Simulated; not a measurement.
Input and command of a calculation (plane waves; scalar-relativistic PAW potentials unless the input names others):

```yaml
crystal:
  lattice:
    - [4.3098883917, 0.0, 0.0]
    - [-2.1549441959, 3.7324728347, 0.0]
    - [0.0, 0.0, 7.0818794163]
  atoms:
    - { symbol: In, position: [0.6666666667, 0.3333333333, 0.5005342991] }
    - { symbol: In, position: [0.3333333333, 0.6666666667, 0.0005342991] }
    - { symbol: As, position: [0.6666666667, 0.3333333333, 0.8749657009] }
    - { symbol: As, position: [0.3333333333, 0.6666666667, 0.3749657009] }
basis:
  ecutwfc: 500
kpoints:
  mp_grid: { grid: [12, 11, 7] }
hamiltonian:
  xc: r2scan
scf:
  occupations: { method: gaussian, width: 0.01 }
  max_iter: 100
output:
  forces: true
  eigenvalues: true
  stress: true
```

```bash
dft run input.yaml --threads 1 --pin off --max-ram 2560MiB --backend cpu --events-out ev --progress --plain --runs-dir out
```

Abridged log:
```
Warning: crystal.symmetry: narrowed to the stabiliser of the k-point mesh — unitary ops 12 → 2; excluded 10 operations that carry a point of the 12×11×7 mesh (shift [0, 0, 0]) off the mesh (the run samples exactly the mesh kpoints.mp_grid names, as under crystal.symmetry.detect: false, and its converged state has the mesh's symmetry, not the crystal's; ε∞, the Born charges and the force constants of a linear response (`dielectric:` by the response, `phonons.method: dfpt`) are averaged over those of the crystal's operations that the state keeps within a tolerance, where `mesh_tensors`, `unavera ...
Basis set: ecut = 500 eV, 2875 PW (Γ), exchange–correlation on 128×128×216 points (64 copies of the dense FFT grid, shifted against one another)
Bands: 34, of which v1, the nominal top of the filled ones, is band 28 counted from 1 (27 counted from 0)
Symmetry: 2 space group operations
k-points: 268 of 924 (time reversal used)
SCF iter   1: F=—  HF=-20954.315834 eV  |F-HF|=—  |Δ(HF+E_count)|=         —  Δρ=5.93e-3  dr2=2.22e-2  dr2_τ=1.53e-2  ethr=1.77e-3  ⟨swp⟩=6.8  Hψ=40352  notcnv=0
SCF iter   2: F=—  HF=-20954.328569 eV  |F-HF|=—  |Δ(HF+E_count)|=   1.27e-2  Δρ=2.44e-3  dr2=4.18e-3  dr2_τ=1.50e-4  ethr=3.97e-5  ⟨swp⟩=3.0  Hψ=21160  notcnv=0  defer=365
SCF iter   3: F=—  HF=-20954.329026 eV  |F-HF|=—  |Δ(HF+E_count)|=   4.56e-4  Δρ=8.53e-4  dr2=7.83e-4  dr2_τ=1.31e-5  ethr=7.46e-6  ⟨swp⟩=3.0  Hψ=14815  notcnv=0  defer=97
automatic band count: iteration 3 solves 33 bands in place of 34: the levels show a gap, and the empty bands left out lie too high to hold charge; the band table lists the bands solved (type scf.n_extra_bands for more)
SCF iter   4: F=—  HF=-20954.329175 eV  |F-HF|=—  |Δ(HF+E_count)|=   1.50e-4  Δρ=2.19e-4  dr2=6.45e-5  dr2_τ=1.49e-6  ethr=1.40e-6  ⟨swp⟩=2.0  Hψ=17460  notcnv=0  defer=97
SCF iter   5: F=—  HF=-20954.329197 eV  |F-HF|=—  |Δ(HF+E_count)|=   2.15e-5  Δρ=6.53e-5  dr2=6.30e-6  dr2_τ=8.84e-8  ethr=1.15e-7  ⟨swp⟩=2.0  Hψ=16251  notcnv=0  defer=97
SCF iter   6: F=—  HF=-20954.329202 eV  |F-HF|=—  |Δ(HF+E_count)|=   4.75e-6  Δρ=1.03e-5  dr2=1.28e-7  dr2_τ=3.00e-9  ethr=1.13e-8  ⟨swp⟩=2.0  Hψ=12641  notcnv=0  defer=97
SCF iter   7: F=-20954.329202 eV  HF=-20954.329202 eV  |F-HF|=5.25e-9  |Δ(HF+E_count)|=   9.15e-8  Δρ=2.51e-6  dr2=7.66e-9  dr2_τ=2.11e-10  ethr=1.79e-10  ⟨swp⟩=6.4  Hψ=35388  notcnv=0
SCF 1 converged in 7 iterations: F = -20954.329202 eV  dr2 = 7.66e-9
SCF converged after 7 iterations
Free energy (F): -20954.329202 eV
Harris-Foulkes:  -20954.329202 eV  (|F-HF|=5.25e-9)
Internal energy: -20954.329202 eV  (E = F + TS)
E sigma→0 (E₀):  -20954.329202 eV
Fermi energy:    7.338507 eV
--- Forces (eV/Å), atoms counted from 1 ---
  atom   1  In    -0.00001551    -0.00002944     0.00054063
  atom   2  In     0.00001551     0.00002944     0.00054063
  atom   3  As    -0.00002311    -0.00003949    -0.00054223
  atom   4  As     0.00002311     0.00003949    -0.00054223
--- Stress (GPa, compression-positive) ---
        0.029916      -0.000430       0.000000
       -0.000430       0.030477       0.000000
        0.000000       0.000000       0.047371
  P = ⅓ Tr σ = 0.0359 GPa (0.359 kbar)
```

One setting here is unusual or wrong in general: a mesh that breaks the symmetry (kpoints.mp_grid.grid: [12, 12, 6] → [12, 11, 7]). For this cell it did little harm to the result: the run converged in 7 SCF iterations with an energy at zero smearing 0.01 meV/atom below the reference's, pressure 0.04 GPa, largest force 0.001 eV/Å, gap on the mesh 0.14 eV. The program drops the symmetry operations that the mesh breaks, which leaves more k-points to solve, 268 here. A reference run from the same start on usual settings converged with pressure 0.04 GPa, largest force 0.001 eV/Å, gap on the mesh 0.14 eV.

Time: 3 min on 1 thread of Intel(R) Xeon(R) Platinum 8375C CPU @ 2.90GHz (Ice Lake), with other jobs on the host, peak memory 1.3 GiB.